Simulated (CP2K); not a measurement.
# ZrTiN2 (P4/mmm) in CP2K: relaxation of cell and atoms with RPBE+D4

Aim: the relaxation of cell and atoms of ZrTiN2 with RPBE+D4.

Program: CP2K 2026.2. These are calculated values, not measurements. Logs are shortened: lines on timing, memory, paths and dates and some standing lists are left out, and cuts for length are marked.

## 1. The cell of the first run

The structure is tetragonal, space group P4/mmm (No. 123). The conventional cell has a = 3.072 Å, b = 3.072 Å, c = 4.337 Å, α = 90.00°, β = 90.00°, γ = 90.00°. Around Zr (site symmetry 4/mmm) lie 6 N at 2.17 Å. Around Ti (site symmetry 4/mmm) lie 6 N at 2.17 Å. N (site symmetry 4/mmm) has 2 Ti at 2.17 Å and 4 Zr at 2.17 Å as nearest neighbours. N (site symmetry 4/mmm) is surrounded by 2 Zr at 2.17 Å and 4 Ti at 2.17 Å.

The cell comes from a database or a generator and needn't be the stable form of this composition.

## 2. Relaxation of cell and atoms, RPBE+D4 (volume scaled by 0.92)

Contents of zrtin2_vcrelax.inp:

```
&GLOBAL
  PROJECT zrtin2_vcrelax
  RUN_TYPE CELL_OPT
  PRINT_LEVEL LOW
&END GLOBAL
&FORCE_EVAL
  METHOD QS
  STRESS_TENSOR ANALYTICAL
  &DFT
    BASIS_SET_FILE_NAME BASIS_MOLOPT_UZH
    POTENTIAL_FILE_NAME POTENTIAL_UZH
    &MGRID
      CUTOFF 450
      REL_CUTOFF 60
      NGRIDS 5
    &END MGRID
    &QS
      METHOD GPW
      EPS_DEFAULT 1.0E-10
      EXTRAPOLATION USE_PREV_P
    &END QS
    &KPOINTS
      SCHEME MONKHORST-PACK 8 8 6
      GAMMA_CENTERED T
    &END KPOINTS
    &SCF
      SCF_GUESS ATOMIC
      EPS_SCF 1.0E-6
      MAX_SCF 100
      ADDED_MOS 20
      CHOLESKY OFF
      EPS_EIGVAL 1.0E-7
      &DIAGONALIZATION ON
        ALGORITHM STANDARD
      &END DIAGONALIZATION
      &MIXING ON
        METHOD BROYDEN_MIXING
        ALPHA 0.4
        BETA 1.5
        NBUFFER 8
      &END MIXING
      &SMEAR ON
        METHOD FERMI_DIRAC
        ELECTRONIC_TEMPERATURE 1160.45
      &END SMEAR
    &END SCF
    &XC
      &XC_FUNCTIONAL
        &GGA_X_RPBE
        &END GGA_X_RPBE
        &GGA_C_PBE
        &END GGA_C_PBE
      &END XC_FUNCTIONAL
      &VDW_POTENTIAL
        POTENTIAL_TYPE PAIR_POTENTIAL
        &PAIR_POTENTIAL
          TYPE DFTD4
          REFERENCE_FUNCTIONAL RPBE
          D4_CUTOFF 20
        &END PAIR_POTENTIAL
      &END VDW_POTENTIAL
    &END XC
    &PRINT
      &KPOINTS ON
      &END KPOINTS
      &MULLIKEN ON
        &EACH
          CELL_OPT 0
        &END EACH
        ADD_LAST NUMERIC
      &END MULLIKEN
      &MO ON
        ENERGIES T
        OCCUPATION_NUMBERS T
        &EACH
          QS_SCF 0
          CELL_OPT 0
        &END EACH
        ADD_LAST NUMERIC
      &END MO
    &END PRINT
  &END DFT
  &SUBSYS
    &CELL
      A 3.0721581467 0.0000000000 0.0000000000
      B 0.0000000000 3.0721581467 0.0000000000
      C 0.0000000000 0.0000000000 4.3374184025
      PERIODIC XYZ
    &END CELL
    &COORD
      SCALED
      Zr  0.0000000000 0.0000000000 0.0000000000
      Ti  0.5000000000 0.5000000000 0.5000000000
      N   0.5000000000 0.5000000000 0.0000000000
      N   0.0000000000 0.0000000000 0.5000000000
    &END COORD
    &KIND Zr
      BASIS_SET TZVP-MOLOPT-PBE-GTH-q12
      POTENTIAL GTH-PBE-q12
    &END KIND
    &KIND Ti
      BASIS_SET TZVP-MOLOPT-PBE-GTH-q12
      POTENTIAL GTH-PBE-q12
    &END KIND
    &KIND N
      BASIS_SET TZVP-MOLOPT-PBE-GTH-q5
      POTENTIAL GTH-PBE-q5
    &END KIND
    &PRINT
      &ATOMIC_COORDINATES ON
      &END ATOMIC_COORDINATES
      &CELL ON
      &END CELL
    &END PRINT
  &END SUBSYS
  &PRINT
    &FORCES ON
    &END FORCES
    &STRESS_TENSOR ON
    &END STRESS_TENSOR
  &END PRINT
&END FORCE_EVAL
&MOTION
  &CELL_OPT
    OPTIMIZER BFGS
    MAX_ITER 40
    MAX_FORCE [eV*angstrom^-1] 0.05
    RMS_FORCE [eV*angstrom^-1] 0.05
    MAX_DR 1.0E-2
    RMS_DR 1.0E-2
    EXTERNAL_PRESSURE [bar] 0.0
    PRESSURE_TOLERANCE [bar] 500
    KEEP_SPACE_GROUP T
  &END CELL_OPT
  &PRINT
    &TRAJECTORY ON
    &END TRAJECTORY
    &CELL ON
    &END CELL
    &FORCES ON
    &END FORCES
    &STRESS ON
    &END STRESS
    &RESTART OFF
    &END RESTART
    &RESTART_HISTORY OFF
    &END RESTART_HISTORY
  &END PRINT
&END MOTION
```

Potentials or basis: POTENTIAL_UZH Zr GTH-PBE-q12, Ti GTH-PBE-q12, N GTH-PBE-q5; TZVP-MOLOPT-PBE-GTH basis.

Launch:

```sh
$ OMP_NUM_THREADS=1 cp2k.psmp -i zrtin2_vcrelax.inp -o zrtin2_vcrelax.out
```

zrtin2_vcrelax.out:

```text

 CP2K| version string:                                       CP2K version 2026.2
 CP2K| Input file name                                        zrtin2_vcrelax.inp

 GLOBAL| Force Environment number                                              1
 GLOBAL| Basis set file name                                    BASIS_MOLOPT_UZH
 GLOBAL| Potential file name                                       POTENTIAL_UZH
 GLOBAL| MM Potential file name                                     MM_POTENTIAL
 GLOBAL| Coordinate file name                                      __STD_INPUT__
 GLOBAL| Method name                                                        CP2K
 GLOBAL| Project name                                             zrtin2_vcrelax
 GLOBAL| Run type                                                       CELL_OPT
 GLOBAL| FFT library                                                       FFTW3
 GLOBAL| Diagonalization library                                       ScaLAPACK
 GLOBAL| Cholesky decomposition library                                ScaLAPACK
 GLOBAL| DGEMM library                                                      BLAS
 GLOBAL| Direct generalized diagonalization requested                          F
 GLOBAL| Matrix multiplication library                                 ScaLAPACK
 GLOBAL| Global print level                                                  LOW
 GLOBAL| Total number of message passing processes                             1
 GLOBAL| Number of threads for this process                                    1
 GLOBAL| CPU model name                                                  UNKNOWN

 CELL| Volume [angstrom^3]:                                            40.937230
 CELL| Vector a [angstrom]:       3.072     0.000     0.000   |a| =     3.072158
 CELL| Vector b [angstrom]:       0.000     3.072     0.000   |b| =     3.072158
 CELL| Vector c [angstrom]:       0.000     0.000     4.337   |c| =     4.337418
 CELL| Angle (b,c), alpha [degree]:                                    90.000000
 CELL| Angle (a,c), beta  [degree]:                                    90.000000
 CELL| Angle (a,b), gamma [degree]:                                    90.000000
 CELL| Numerically orthorhombic:                                             YES
 CELL| Periodicity                                                           XYZ

 CELL_REF| Volume [angstrom^3]:                                        40.937230
 CELL_REF| Vector a [angstrom     3.072     0.000     0.000   |a| =     3.072158
 CELL_REF| Vector b [angstrom     0.000     3.072     0.000   |b| =     3.072158
 CELL_REF| Vector c [angstrom     0.000     0.000     4.337   |c| =     4.337418
 CELL_REF| Angle (b,c), alpha [degree]:                                90.000000
 CELL_REF| Angle (a,c), beta  [degree]:                                90.000000
 CELL_REF| Angle (a,b), gamma [degree]:                                90.000000
 CELL_REF| Numerically orthorhombic:                                         YES
[... 1187 lines left out ...]
 OPT| Pressure is converged                                                   NO
 OPT| **************************************************************************
[... 100 lines left out ...]
 OPT| **************************************************************************
 OPT| Step number                                                              8
 OPT| Optimization method                                                   BFGS
 OPT| Total energy [hartree]                                     -125.0080626640
 OPT| Internal pressure [bar]                                    -157.6239276498
 OPT| Effective energy change [hartree]                             0.0000077453
 OPT| Predicted energy change [hartree]                            -0.0000003430
 OPT| Scaling factor                                                0.0000000000
 OPT| Step size                                                     0.0015085247
 OPT| Trust radius                                                  0.4724315332
 OPT| Decrease in energy                                                      NO
 OPT|
 OPT| Maximum step size                                             0.0015085247
 OPT| Convergence limit for maximum step size                       0.0100000000
 OPT| Maximum step size is converged                                         YES
 OPT|
 OPT| RMS step size                                                 0.0004646582
 OPT| Convergence limit for RMS step size                           0.0100000000
 OPT| RMS step size is converged                                             YES
 OPT|
 OPT| Maximum gradient                                              0.0000420147
 OPT| Convergence limit for maximum gradient                        0.0009723453
 OPT| Maximum gradient is converged                                          YES
 OPT|
 OPT| RMS gradient                                                  0.0000104324
 OPT| Convergence limit for RMS gradient                            0.0009723453
 OPT| RMS gradient is converged                                              YES
 OPT|
 OPT| Pressure deviation [bar]                                   -157.6239276498
 OPT| Pressure tolerance [bar]                                    500.0000000000
 OPT| Pressure is converged                                                  YES
 OPT| **************************************************************************

 *******************************************************************************
 ***                    GEOMETRY OPTIMIZATION COMPLETED                      ***
 *******************************************************************************

 write_final_structure: Optimization converged, writing XYZ file gladly:
  zrtin2_vcrelax-FINAL-1_8.xyz

 write_final_structure: Optimization converged, writing CIF file gladly:
  zrtin2_vcrelax-FINAL-1_8.cif

 write_final_structure: Done!

                    Reevaluating energy at the minimum

 CELL| Volume [angstrom^3]:                                            42.999387
 CELL| Vector a [angstrom]:       3.122     0.000     0.000   |a| =     3.122155
 CELL| Vector b [angstrom]:       0.000     3.122     0.000   |b| =     3.122155
 CELL| Vector c [angstrom]:       0.000     0.000     4.411   |c| =     4.411166
 CELL| Angle (b,c), alpha [degree]:                                    90.000000
 CELL| Angle (a,c), beta  [degree]:                                    90.000000
 CELL| Angle (a,b), gamma [degree]:                                    90.000000
 CELL| Numerically orthorhombic:                                             YES
 CELL| Periodicity                                                           XYZ
[... 632 lines left out ...]
 MO|     36               1.342876              36.541503               0.000000
 MO|     37               1.395717              37.979387               0.000000
 MO| Sum:                                                              33.936486
 MO| E(Fermi):            0.537037 a.u.         14.613529 eV

 [... the levels of further k-points ...]

 !-----------------------------------------------------------------------------!
                     Mulliken Population Analysis

 #  Atom  Element  Kind  Atomic population                           Net charge
       1     Zr       1         10.247129                              1.752871
       2     Ti       2         10.482201                              1.517799
       3     N        3          6.744754                             -1.744754
       4     N        3          6.525915                             -1.525915
 # Total charge                             34.000000                  0.000000

 !-----------------------------------------------------------------------------!

 ENERGY| Total FORCE_EVAL ( QS ) energy [hartree]           -125.008062663981036
```

Run time: 16 min. Hardware: 1 thread of Arm Neoverse V2, shared host; peak memory 0.67 GiB.

What came out:

```
Free energy                            : -3401.6424 eV
Relaxed volume                         : 10.75 Å³/atom
Relaxed cell                           : a = 3.122 Å, b = 3.122 Å, c = 4.411 Å, α = 90.00°, β = 90.00°, γ = 90.00°
Space group after relaxing (to 0.05 Å) : P4/mmm (No. 123)
Energy gained by relaxing              : 27.7 meV/atom
Ionic steps                            : 10
Pressure after relaxing                : 0.0 GPa
Band gap on the k mesh                 : none (metal or under the smearing width)
Mulliken charges                       : Zr +1.75; Ti +1.52; N -1.74, -1.53 e
```

The path:
| step | energy change (eV) | largest force (eV/Å) | volume (Å³) |
| --- | --- | --- | --- |
| 1 | 0.0000 | 0.0000 | 40.94 |
| 2 | -0.0364 | 0.0000 | 41.34 |
| 3 | -0.1049 | 0.0000 | 42.79 |
| 4 | -0.1072 | 0.0000 | 42.93 |
| 5 | -0.1090 | 0.0000 | 43.02 |
| 6 | -0.1110 | 0.0000 | 43.10 |
| 7 | -0.1115 | 0.0000 | 43.08 |
| 8 | -0.1110 | 0.0003 | 43.02 |
| 9 | -0.1108 | 0.0001 | 43.00 |
| 10 | -0.1108 | 0.0001 | 43.00 |

Final structure:
```xyz
4
Lattice="3.1222 0.0000 0.0000 0.0000 3.1222 0.0000 0.0000 0.0000 4.4112" Properties=species:S:1:pos:R:3 pbc="T T T"
Zr    0.0000    0.0000    0.0000
Ti    1.5611    1.5611    2.2056
N     1.5611    1.5611    0.0000
N     0.0000    0.0000    2.2056
```

Levels at points of the mesh, in eV from the Fermi level:
```csv
k point,band 14,band 15,band 16,band 17,band 18,band 19,band 20,band 21
"(0.00, 0.00, 0.00)",-3.10,-2.36,-2.36,-2.29,-0.48,-0.48,-0.44,0.75
"(0.00, 0.00, 0.50)",-3.36,-3.17,-3.17,-2.32,-1.80,0.91,1.39,1.39
"(0.00, 0.50, 0.00)",-5.45,-4.82,-4.05,0.65,1.16,1.43,2.30,2.52
"(0.00, 0.50, 0.50)",-5.89,-5.19,-5.18,1.41,1.54,1.73,3.66,3.85
"(0.50, 0.00, 0.00)",-5.45,-4.82,-4.05,0.65,1.16,1.43,2.30,2.52
"(0.50, 0.00, 0.50)",-5.89,-5.19,-5.18,1.41,1.54,1.73,3.66,3.85
"(0.50, 0.50, 0.00)",-3.18,-3.18,-2.95,-2.95,-2.58,1.61,1.99,2.20
"(0.50, 0.50, 0.50)",-5.36,-4.22,-4.22,0.55,0.55,1.76,1.76,1.99
```

Caveat: Mulliken charges move with the basis; the potentials were made for another functional, which shifts forces and pressure; the basis of atomic orbitals isn't converged, which shifts pressures, moduli and gaps; pairwise dispersion overbinds metals, which lowers pressure and volume.
